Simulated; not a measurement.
An input (plane waves, PAW) for MnO2 that has something wrong with it:

```yaml
crystal:
  lattice:
    - [4.450174133, 0.0, 0.0]
    - [0.0, 4.450174133, 0.0]
    - [0.0, 0.0, 2.8765698391]
  atoms:
    - { symbol: Mn, position: [0.0, 0.0, 0.0], spin: 3.0, spin_axis: [0.0, 0.0, 1.0] }
    - { symbol: Mn, position: [0.5, 0.5, 0.5], spin: 3.0, spin_axis: [0.0, 0.0, 1.0] }
    - { symbol: O, position: [0.3055282101, 0.3055282101, 0.0] }
    - { symbol: O, position: [0.1944717899, 0.8055282101, 0.5] }
    - { symbol: O, position: [0.6944717899, 0.6944717899, 0.0] }
    - { symbol: O, position: [0.8055282101, 0.1944717899, 0.5] }
basis:
  ecutwfc: 420
  ecutrho_ratio: 0
kpoints:
  mp_grid: { grid: [6, 6, 10] }
hamiltonian:
  xc: pbe
scf:
  occupations: { method: gaussian, width: 0.05 }
  max_iter: 75
output:
  forces: true
  stress: true
magnetization:
  noncollinear: true
  spin_orbit: true
```

Launched as:
```sh
dft run input.yaml --threads 4 --pin off --max-ram 7168MiB --backend cpu --events-out ev --progress --plain --runs-dir out
```

**Question.** What is wrong with it?

**Answer.** A density cutoff under the waves'. Against the sound input: basis.ecutrho_ratio: 4 → 0 (the cap on iterations is only a precaution).

What the program printed:

```
Error: invalid value for `basis.ecutrho_ratio`: must be in [1, 1024]; got 0
```

The input was refused before any iteration. Run time: 0.07 s on 4 threads of Arm Neoverse V2, with other jobs on the host, peak memory 0.086 GiB. The run before the change (PBE with spin–orbit coupling, 420 eV, 6×6×10 mesh) gave:

```tsv
run	P (GPa)	gap on the mesh (eV)	cell moment (μB)	largest force component (eV/Å)
sound	0.0	metal	6.00	0.008
```

The two runs also differ in their start: the sound one had the moments 2.84, 2.84, 0.00, 0.00, 0.00, 0.00 μB typed, and went on from the state of an earlier run.

The chain of runs began from a cell as deposited in COD, expanded in volume.

Of that run: Compounds of this kind are often insulators, Mott or charge-transfer ones with an open 3d shell, so the metal found may come from the functional, which lacks a U or exact exchange, or from the structure. No antiparallel order was tried.
